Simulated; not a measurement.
## TiTe2: the effect of functional

Crystal: TiTe2.

```
Te Ti
1.0
     3.69990    0.00000    0.00000
    -1.84995    3.20420    0.00000
     0.00000    0.00000    6.36535
Te Ti
2 1
Direct
  0.33333 0.66667 0.73720
  0.66667 0.33333 0.26280
  0.00000 0.00000 0.00000
```

The cell isn't the ideal one: volume scaled by 0.94.

Alike in all runs:

| Item | Value |
| --- | --- |
| Program | unnamed code |
| Task | single point |
| Potentials or basis | all-electron LAPW, scalar-relativistic |
| Basis error allowed | 0.002 eV/atom |
| k mesh | 8 × 8 × 4 |
| Occupations | fermi-dirac, width 0.05 eV |
| Spin | no spin polarisation |

| functional | cutoff | pressure (GPa) | largest force (eV/Å) |
| --- | --- | --- | --- |
| LDA | 232 eV (chosen from the basis error) | ? | ? |
| PBEsol | 233 eV (chosen from the basis error) | 2.0 | 0.42 |
| r2SCAN | 233 eV (chosen from the basis error) | 5.8 | 0.36 |

**Question.** What does the run with functional LDA give?

**Answer.** Pressure -0.1 GPa; largest force 0.22 eV/Å.

Caveats: this functional lacks dispersion, which binds the layers, so the pressure and a relaxed spacing across them are unreliable (some runs).

Wall-clock times with 3 atoms in the input: LDA single point, 7.2 s on 2 threads of Arm Neoverse V2; r2SCAN single point, 9.1 s on 2 threads of Arm Neoverse V2; PBEsol single point, 11 s on 2 threads of Arm Neoverse V1. This isn't a like-for-like benchmark. The hosts were shared with other jobs. The program was a development build.
